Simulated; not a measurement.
**Cu3Pt: computed properties**

Computed with DFT PBEsol, scalar-relativistic, plane waves, PAW.

Settings: cutoff 420 eV, Γ-centred mesh 12×12×12 on the computed 4-atom cell, Gaussian smearing of 0.10 eV; no spin polarisation.

The structure is relaxed at this level of theory with its symmetry kept. Whether it is the stable form of this composition wasn't checked.

Symmetry: Pm-3m, No. 221, cubic system. Conventional cell: a = 3.666 Å, b = 3.666 Å, c = 3.666 Å, α = 90.00°, β = 90.00°, γ = 90.00°. Around Cu (site symmetry 4/mmm) lie 8 Cu at 2.59 Å and 4 Pt at 2.59 Å. Around Pt (site symmetry m-3m) lie 12 Cu at 2.59 Å.

```json
{
  "Volume per atom": "83.2 bohr³",
  "Formation energy from the elements' standard states (uncorrected)": "-0.131 eV/atom",
  "Kohn–Sham band gap": "none (metal)",
  "Density of states at the Fermi level": "1.79 states/eV per cell",
  "Löwdin character within 0.5 eV of the Fermi level": "Cu 3d 40 %, Pt 5d 27 %, Cu 4s 21 %, unprojected 8 %",
  "Bulk modulus": "199 GPa",
  "Its pressure derivative": "5.1",
  "Bader charges (e)": "Cu (3 in the cell) 0.20, Pt (1 in the cell) -0.61"
}
```

Spin-orbit coupling is left out, which matters for the bands of heavy elements.

Cost: 8 of the runs behind this took 1.6 to 61 s of wall time each (median 9.8 s), on 1 to 4 threads of Arm Neoverse V1 or Arm Neoverse V2 (where recorded). For example: PBEsol single point (5 runs), 9.2 to 61 s each on one thread; PBEsol cell relaxation, 60 s on one thread. Each time covers all that its run computed. Some hosts were shared, and the program was a development build.
